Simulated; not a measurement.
# Ag: stress in a strained cell

Aim: deform Ag (z strained by +1.5 % at fixed volume) and compute stress, forces and field gradients with LAPW, PAW and all-electron datasets made for the crystal.

Method: DFT r²SCAN, scalar-relativistic.

## 1. Starting point

It takes space group Fm-3m (No. 225, cubic). The conventional cell has a = 4.104 Å, b = 4.104 Å, c = 4.104 Å, α = 90.00°, β = 90.00°, γ = 90.00°. Ag (site symmetry m-3m) has 12 Ag at 2.90 Å as nearest neighbours.

Structure file:

```cif
data_structure
_symmetry_space_group_name_H-M 'Fm-3m'
_symmetry_Int_Tables_number 225
_cell_length_a 4.1044
_cell_length_b 4.1044
_cell_length_c 4.1044
_cell_angle_alpha 90.000
_cell_angle_beta 90.000
_cell_angle_gamma 90.000
_cell_volume 69.14
loop_
_atom_site_label
_atom_site_type_symbol
_atom_site_symmetry_multiplicity
_atom_site_Wyckoff_symbol
_atom_site_fract_x
_atom_site_fract_y
_atom_site_fract_z
_atom_site_occupancy
Ag1 Ag 4 a 0.00000 0.00000 0.00000 1
```

The file gives the conventional cell by its symmetry; the runs use the cell typed in the input.

## 2. The deformed structure

Space group Fm-3m before, I4/mmm after.

## 3. Full-potential LAPW

File input.yaml:

```yaml
crystal:
  lattice:
    - [0.0, 2.0369578605, 2.0829608533]
    - [2.0369578605, 0.0, 2.0829608533]
    - [2.0369578605, 2.0369578605, 0.0]
  atoms:
    - { symbol: Ag, position: [0.0, 0.0, 0.0] }
kpoints:
  mp_grid: { grid: [14, 14, 14] }
scf:
  occupations: { method: fermi_dirac, width: 0.05 }
hamiltonian:
  xc: r2scan
  pseudopotentials: { kind: all_electron, lapw: { basis_error: 0.0005 } }
output:
  forces: true
  stress: true
  eigenvalues: true
```

The log of the run, cut to the lines that bear on the results:

```text
LAPW: plane waves up to 8.261 Å⁻¹, error target 5.0e-4 eV per atom; small_component_spin mean_spin; Ag in spheres of 1.440 Å, 19 of its electrons in bands, Dirac shells []
[...]
Pseudopotentials: kind: all_electron
Pseudopotential: Ag, LAPW, valence charge 19, Koelling and Harmon's equation, gaussian nucleus
Functional definition: r2SCAN
[...]
Crystal: 1 atoms, lattice volume = 17.285 Å³
Basis set: ecut = 259.9797571407653 eV, 169 PW (Γ), exchange–correlation at level 3
Bands: 14, of which v1, the nominal top of the filled ones, is band 10 counted from 1 (9 counted from 0)
Symmetry: 16 space group operations
Space group: I4/mmm (ITA 139), of the structure as read, at distance tolerance 2.6e-5 Å
k-points: 244 of 2744
[...]
SCF iter   1: F=—  HF=-144677.048968 eV  |F-HF|=—  |Δ(HF+E_count)|=         —  Δρ=1.57e-2  dr2=2.58e-2  dr2_τ=2.48e-1  ethr=1.35e-4  ⟨swp⟩=3.1  Hψ=25887  notcnv=0
[...]
the basis was enlarged: its passes take 2.0 MiB over the memory plan, 1 of 1 planned eigensolver slots
[...]
SCF iter   6: F=-144676.924969 eV  HF=-144676.924969 eV  |F-HF|=7.39e-9  |Δ(HF+E_count)|=   5.15e-6  Δρ=8.52e-6  dr2=6.92e-9  dr2_τ=8.02e-8  ethr=1.61e-9  ⟨swp⟩=3.7  Hψ=10921  notcnv=0
[...]
SCF converged after 6 iterations
Free energy (F): -144676.924969 eV
[...]
E sigma→0 (E₀):  -144676.923814 eV
Entropy (-TS):   -0.002309 eV (-2.309 meV/atom)
Fermi energy:    18.401638 eV
[...]
--- Forces (eV/Å), atoms counted from 1 ---
  atom   1  Ag     0.00000000     0.00000000     0.00000000
[...]
--- Stress (GPa, compression-positive) ---
        0.385832      -0.000000       0.000000
       -0.000000       0.385832       0.000000
        0.000000       0.000000      -0.482684
  P = ⅓ Tr σ = 0.0963 GPa (0.963 kbar)
--- Band table (eV; the first three rows and the last of 244) ---
  k-point 0: bands = ["-76.1985", "-38.7250", "-38.7242", "-38.7242", "10.6216", "13.2646", "13.4064", "13.4064", "14.2995", "14.4453", "34.8257", "38.2971", "38.5993", "38.5993"]
[...]
```

It took 19 s on 1 thread, shared host.

This run gives: pressure 0.10 GPa; no gap.

## 4. PAW on the default files

input.yaml, as its differences from that of step 3:

```diff
@@ -13,3 +13,3 @@
   xc: r2scan
-  pseudopotentials: { kind: all_electron, lapw: { basis_error: 0.0005 } }
+  pseudopotentials: { kind: paw }
 output:
@@ -18 +18,2 @@
   eigenvalues: true
+  efg: { contact_densities: true }
```

The log of the run, cut to the lines that bear on the results:

```text
Ag: output.efg is read without spin–orbit coupling, which moves field gradients at and beside such atoms by some per cent and up to a factor of two; PAW files take it under magnetization.noncollinear and magnetization.spin_orbit
[...]
Pseudopotentials: kind: paw
Pseudopotential: Ag, paw, valence charge 19, recommended cutoff 500 eV (meta_gga)
[... 1 set-up line as earlier in the session ...]
[...]
Crystal: 1 atoms, lattice volume = 17.285 Å³
Basis set: ecut = 500 eV, 427 PW (Γ), exchange–correlation on 96×96×96 points (64 copies of the dense FFT grid, shifted against one another)
Bands: 14, of which v1, the nominal top of the filled ones, is band 10 counted from 1 (9 counted from 0)
[... 2 set-up lines as earlier in the session ...]
k-points: 244 of 2744
[...]
SCF converged after 6 iterations
Free energy (F): -7603.944859 eV
[...]
E sigma→0 (E₀):  -7603.943708 eV
Entropy (-TS):   -0.002301 eV (-2.301 meV/atom)
Fermi energy:    16.991915 eV
[...]
--- Forces (eV/Å), atoms counted from 1 ---
  atom   1  Ag    -0.00000000     0.00000000    -0.00000000
[...]
--- Stress (GPa, compression-positive) ---
        0.348562       0.000000       0.000000
        0.000000       0.348562      -0.000000
        0.000000      -0.000000      -0.512137
  P = ⅓ Tr σ = 0.0617 GPa (0.617 kbar)
--- PAW observables at the nuclei: V_zz in 10²¹ V/m², potentials from the cell's mean, atoms counted from 1 ---
  atom   1  Ag V_zz =    +0.056723   η = 0.0000   by run symmetry: allowed
            electrostatic potential = -7482.729960 V   contact ρ = 947784.125520 e/Å³
--- Band table (eV; the first three rows and the last of 244) ---
  k-point 0: bands = ["-77.5943", "-40.1254", "-40.1247", "-40.1247", "9.2045", "11.8513", "11.9933", "11.9933", "12.8871", "13.0330", "33.4103", "36.8872", "37.1915", "37.1915"]
[...]
```

Run time: 7.4 s. Hardware: 1 thread, shared host.

This run gives: pressure 0.06 GPa; no gap; Vzz Ag 0.06 (η = 0.00) (10²¹ V/m²).

## 5. All-electron PAW on datasets made for the crystal

input.yaml, as its differences from that of step 4:

```diff
@@ -13,3 +13,3 @@
   xc: r2scan
-  pseudopotentials: { kind: paw }
+  pseudopotentials: { kind: all_electron, datasets: crystal }
 output:
```

The log of the run, cut to the lines that bear on the results:

```text
[...]
Ag: output.efg is read without spin–orbit coupling, which moves field gradients at and beside such atoms by some per cent and up to a factor of two; PAW files take it under magnetization.noncollinear and magnetization.spin_orbit
[...]
[... 1 set-up line as earlier in the session ...]
Pseudopotential: Ag, paw, valence charge 19, recommended cutoff 260 eV (normal), Koelling and Harmon's equation, gaussian nucleus
[... 1 set-up line as earlier in the session ...]
[...]
Crystal: 1 atoms, lattice volume = 17.285 Å³
Basis set: ecut = 260 eV, 169 PW (Γ), exchange–correlation on 72×72×72 points (27 copies of the dense FFT grid, shifted against one another)
Bands: 14, of which v1, the nominal top of the filled ones, is band 10 counted from 1 (9 counted from 0)
[... 2 set-up lines as earlier in the session ...]
k-points: 244 of 2744
[...]
In the spheres:  the bands' charges fall short by 3.3e-6 e at most (sound up to 1e-3)
Fermi energy:    18.402520 eV
[...]
  The terms above E_closure are by the made datasets' own strengths, without shells solved beside the bands.
--- Forces (eV/Å), atoms counted from 1 ---
  atom   1  Ag    -0.00000000     0.00000000    -0.00000000
[...]
--- Stress (GPa, compression-positive) ---
        0.408736      -0.000000       0.000000
       -0.000000       0.408736       0.000000
        0.000000       0.000000      -0.452757
  P = ⅓ Tr σ = 0.1216 GPa (1.216 kbar)
--- PAW observables at the nuclei: V_zz in 10²¹ V/m², potentials from the cell's mean, atoms counted from 1 ---
  atom   1  Ag V_zz =    +0.058490   η = 0.0000   by run symmetry: allowed
            electrostatic potential = -7483.240700 V   contact ρ = 946858.153665 e/Å³
--- Band table (eV; the first three rows and the last of 244) ---
  k-point 0: bands = ["-76.1984", "-38.7249", "-38.7240", "-38.7240", "10.6226", "13.2647", "13.4064", "13.4064", "14.2995", "14.4454", "34.8293", "38.2980"]
[...]
```

Run time: 20 s. Hardware: 1 thread, shared host.

Result: pressure 0.12 GPa; no gap; Vzz Ag 0.06 (η = 0.00) (10²¹ V/m²).

## 6. Side by side

Stress (GPa, compression positive):

```tsv
method	xx	yy	zz	yz	xz	xy
LAPW	0.39	0.39	-0.48	0.00	0.00	0.00
PAW	0.35	0.35	-0.51	0.00	0.00	0.00
crystal datasets	0.41	0.41	-0.45	0.00	0.00	0.00
```

| method | pressure (GPa) | Vzz Ag (10²¹ V/m²) | SCF cycles, all passes | time |
| --- | --- | --- | --- | --- |
| LAPW | 0.10 | – | 6 | 19 s |
| PAW | 0.06 | 0.06 | 6 | 7.4 s |
| crystal datasets | 0.12 | 0.06 | 10 | 20 s |

## 7. Results

| quantity | value |
| --- | --- |
| pressure | LAPW 0.10, PAW 0.06, crystal datasets 0.12 GPa |
| largest shear or deviatoric stress (LAPW) | 0.58 GPa |

The largest part of the stress beyond the pressure is 0.58 GPa in size, in the zz component. No run of the undeformed cell stands beside it, so the pressure holds what the given cell had before the change. PAW: stress within 0.04 GPa of LAPW. Crystal datasets: stress within 0.03 GPa of LAPW.
